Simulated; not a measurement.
# CaGe₂, space group R-3m: a single point from a YAML input

With the Python package of the program (0.2.0).

Input file `input.yaml`:
```yaml
crystal:
  lattice:
    - [1.987686, 1.147591, 5.247611]
    - [-1.987686, 1.147591, 5.247611]
    - [0.0, -2.295182, 5.247611]
  atoms:
    - { symbol: Ca, position: [0.0, 0.0, 0.0] }
    - { symbol: Ge, position: [0.798524, 0.798524, 0.798524] }
    - { symbol: Ge, position: [0.201476, 0.201476, 0.201476] }
kpoints:
  mp_grid: { grid: [7, 7, 7] }
hamiltonian:
  xc: lda
scf:
  occupations: { method: fermi_dirac, width: 0.1 }
output:
  stress: true
  eigenvalues: true
```

Typed at the interpreter:
```pycon
>>> import warnings
>>> import dft as az
>>> warnings.simplefilter("ignore", az.DeckWarning)
>>> out = az.Session.from_deck("input.yaml").plan().execute()
>>> report = out.report
>>> report["n_kpoints"], report["n_symmetry_ops"], report["n_pw"]
(44, 12, 1433)
>>> sorted(key for key in report if key.endswith("_ev"))
['eigenvalues_ev', 'energy_sigma0_ev', 'entropy_ts_ev', 'fermi_energy_ev', 'free_energy_ev', 'gap_by_band_count_ev', 'harris_foulkes_ev', 'internal_energy_ev', 'lagrangian_above_aufbau_ev', 'lagrangian_ev', 'lagrangian_sigma0_ev', 'loop_fermi_energy_ev', 'occupations_fermi_energy_ev', 'residual_norms_ev']
>>> for key in ("converged", "n_iterations", "n_electrons", "n_kpoints", "n_pw", "n_symmetry_ops", "free_energy_ev", "fermi_energy_ev"):
...     print(f"{key:18s} {report[key]}")
...
converged          True
n_iterations       7
n_electrons        38.0
n_kpoints          44
n_pw               1433
n_symmetry_ops     12
free_energy_ev     -10205.674255822338
fermi_energy_ev    8.36886333538035
>>> fermi = report["fermi_energy_ev"]
>>> print("levels less the Fermi level (eV) at the first k-points (first spin channel where there are two)")
levels less the Fermi level (eV) at the first k-points (first spin channel where there are two)
>>> for k, levels in list(zip(report["kpoints_frac"], report["eigenvalues_ev"]))[:4]:
...     print("k = ({:.3f}, {:.3f}, {:.3f})".format(*k))
...     print("   ", " ".join(f"{e - fermi:.3f}" for e in levels))
...
k = (0.000, 0.000, 0.000)
    -40.847 -24.593 -24.593 -24.529 -24.529 -24.460 -24.404 -24.389 -24.389 -24.342 -24.342 -22.131 -22.084 -22.084 -11.643 -5.000 -2.413 -0.759 -0.759 1.063 2.803 2.803 3.318
k = (0.000, 0.000, 0.143)
    -40.846 -24.594 -24.587 -24.524 -24.520 -24.459 -24.413 -24.396 -24.390 -24.345 -24.341 -22.127 -22.106 -22.089 -11.403 -5.218 -2.172 -1.900 -1.107 1.670 2.152 2.578 3.395
k = (0.000, 0.000, 0.286)
    -40.842 -24.595 -24.570 -24.517 -24.497 -24.456 -24.434 -24.413 -24.389 -24.354 -24.342 -22.153 -22.117 -22.099 -10.717 -6.113 -2.884 -1.729 -1.488 0.572 1.397 2.926 3.646
k = (0.000, 0.000, 0.429)
    -40.839 -24.594 -24.548 -24.514 -24.477 -24.472 -24.434 -24.426 -24.391 -24.365 -24.342 -22.191 -22.109 -22.107 -9.780 -7.426 -2.703 -2.128 -1.555 -0.037 0.768 3.648 3.991
>>> used = report["setup"]
>>> print("cutoffs (eV):", used["ecut_ev"], used["ecutrho_ev"], " FFT grid:", used["fft_dense"])
cutoffs (eV): 420.0 1680.0  FFT grid: [27, 27, 40]
>>> print("cell volume {:.3f} A^3, {} symmetry operations".format(used["cell_volume_ang3"], used["n_sym_ops"]))
cell volume 71.820 A^3, 12 symmetry operations
```

Total energies depend on the potentials; only differences at equal settings carry meaning. A total without «per atom» is that of the cell as typed. The computed bands are complete only to about 2.3 eV above the Fermi level. For a metal this k-point mesh is coarse: on a finer one energies can move by several to tens of meV an atom and pressures by half a GPa or more, differences at one mesh by less. The zero of the levels is a convention of the potentials, so an absolute Fermi energy is no work function. A gap by band count of zero or less means overlapping bands, a metal. The structure comes from a database of computed cells and needn't be a stable or known phase. Gaps and levels are Kohn-Sham values on a finite set of k-points, without spin-orbit coupling. Run time: 2.1 s on 1 thread of Intel(R) Xeon(R) 6975P-C (Granite Rapids), on a shared host, peak memory 0.42 GiB.
